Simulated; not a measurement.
ZrSnTe (space group P4/nmm) relaxed with several functionals (plane waves to 420 eV, scalar-relativistic PAW, no spin-orbit coupling, symmetry kept). The database cell has 24.58 Å³/atom; its temperature or method isn't stated, so the comparison with it is no error of the functional. No moments.

```tsv
functional	conventional cell	V (Å³/atom)	against the database cell (%)	gap on mesh (eV)	largest moment (μB)
PBE	a = 4.104 Å, b = 4.104 Å, c = 8.800 Å, α = 90.00°, β = 90.00°, γ = 90.00°	24.70	0.5	0.00	0.00
PBEsol	a = 4.042 Å, b = 4.042 Å, c = 8.683 Å, α = 90.00°, β = 90.00°, γ = 90.00°	23.65	-3.8	0.00	0.00
PBE+D3(BJ)	a = 4.050 Å, b = 4.050 Å, c = 8.683 Å, α = 90.00°, β = 90.00°, γ = 90.00°	23.74	-3.4	0.00	0.00
```

Timing: 3 of the runs behind this (inputs of 6 atoms) took 31 s to 1.8 min of wall time each, on one thread of Intel Xeon 6975P-C (Granite Rapids). The hosts were shared, so the times are rough. The program was a development build.
